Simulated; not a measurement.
Theory: DFT, PBE, PAW with the program's default frozen-core files, scalar-relativistic.

Each compound is held at the geometry listed; prototypes and MP cells needn't be known phases (conventional cell, sites, settings):

YbI2: P-3m1, a = 4.50 Å, b = 4.50 Å, c = 7.87 Å, α = 90.00°, β = 90.00°, γ = 120.00°; Yb 1a (0.000 0.000 0.000), I 2d (0.333 0.667 0.227); CdI2 type, relaxed by us; 9×9×5 k mesh, smearing 0.05 eV, no spin
PbI2: P-3m1, a = 4.68 Å, b = 4.68 Å, c = 7.85 Å, α = 90.00°, β = 90.00°, γ = 120.00°; Pb 1a (0.000 0.000 0.000), I 2d (0.333 0.667 0.237); CdI2 type, relaxed by us; 11×11×6 k mesh, smearing 0.03 eV, no spin
TiI2: P-3m1, a = 3.85 Å, b = 3.85 Å, c = 7.83 Å, α = 90.00°, β = 90.00°, γ = 120.00°; Ti 1a (0.000 0.000 0.000), I 2d (0.333 0.667 0.225); CdI2 type, relaxed by us; 12×12×7 k mesh, smearing 0.05 eV, no spin
MgI2: P-3m1, a = 4.15 Å, b = 4.15 Å, c = 6.86 Å, α = 90.00°, β = 90.00°, γ = 120.00°; Mg 1a (0.000 0.000 0.000), I 2d (0.333 0.667 0.758); COD 2013551, measured; 7×7×4 k mesh, smearing 0.01 eV, no spin
MnI2: P-3m1, a = 4.16 Å, b = 4.16 Å, c = 6.82 Å, α = 90.00°, β = 90.00°, γ = 120.00°; Mn 1a (0.000 0.000 0.000), I 2d (0.333 0.667 0.250); COD 9009110, reported, may be off; 11×11×6 k mesh, smearing 0.03 eV, cell moment 5.0 μB from parallel starts

Semilocal functionals give too small gaps and can close them; gaps under 0.4 eV may also close off the mesh.

No spin–orbit coupling, which matters for the heavy atoms here.

Q: Order by the Bader charge on I, lowest value first.
A. MgI2 (P-3m1)
B. MnI2 (P-3m1)
C. TiI2 (P-3m1)
D. YbI2 (P-3m1)
E. PbI2 (P-3m1)

A: A (-0.81 e), D (-0.72 e), C (-0.64 e), B (-0.53 e), E (-0.48 e).

Cost: 5 timed runs behind this (inputs of 3 atoms) took 32 to 69 s of wall time each (median 50 s), on one thread (processor not recorded). The program was a development build.
